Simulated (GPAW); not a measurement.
Runs of GPAW 26.7.0 on TmSb. It takes space group Fm-3m (No. 225, cubic). The conventional cell has a = 6.105 Å, b = 6.105 Å, c = 6.105 Å, α = 90.00°, β = 90.00°, γ = 90.00°. Around Tm (site symmetry m-3m) lie 6 Sb at 3.05 Å. Sb (site symmetry m-3m) is surrounded by 6 Tm at 3.05 Å. 

```tsv
task	level	potentials or basis	spin	U	band path	band points	spin axis theta (degrees)	spin axis phi (degrees)	soc after scf	pressure (GPa)	moment (μB)	V0 of scaled cells (Å³/atom)	B0 (GPa)
band structure	LDA	the program's PAW data sets (release 1.2.1) made for this functional, pw	collinear, ferromagnetic start, SOC	-	GXWKGLUWLK,UX	100	0	0	second variation	(c)	1.36	-	-
equation of state	LDA	the program's PAW data sets (release 1.2.1) made for this functional, pw	collinear, ferromagnetic start	-	-	-	-	-	-	-	-	27.81	55
equation of state	LDA+U	the program's PAW data sets (release 1.2.1) made for this functional, pw	collinear, ferromagnetic start	Tm f U = 7 eV	-	-	-	-	-	-	-	(a)	54
band structure	LDA	JTH PAW 2.0, LDA, pw	collinear, ferromagnetic start	-	GXWKGLUWLK,UX	80	-	-	-	(b)	1.38	-	-
```

Alike in all rows: cell as given; k mesh 5 × 5 × 5; cutoff (eV) 800; smearing fermi-dirac 0.05 eV.

**Question.** Estimate the missing entries.

**Answer.** (a) 28.53; (b) -1.4; (c) -1.2.

Caveats: one-centre terms of the f shell are cut off; the magnetic or orbital state may not be the lowest; without U or exact exchange the f levels are misplaced, which can close gaps and shift moments and volumes (some runs); spin-orbit coupling was added after a scalar SCF, so levels and gaps hold it while energy, forces, pressure and moments don't (some runs); the program truncates these outside data sets (some runs).

Runs at the PBE level aren't shown here.

Wall times with 2 atoms in the input: LDA band structure (2 runs), 2.1 to 2.2 min each; LDA equation of state, 3.4 min; LDA+U equation of state, 4.3 min. They ran on one thread of AMD EPYC 9R45 (Zen 5). The times give a sense of scale, and aren't a controlled comparison. The hosts were shared, so the times are rough.
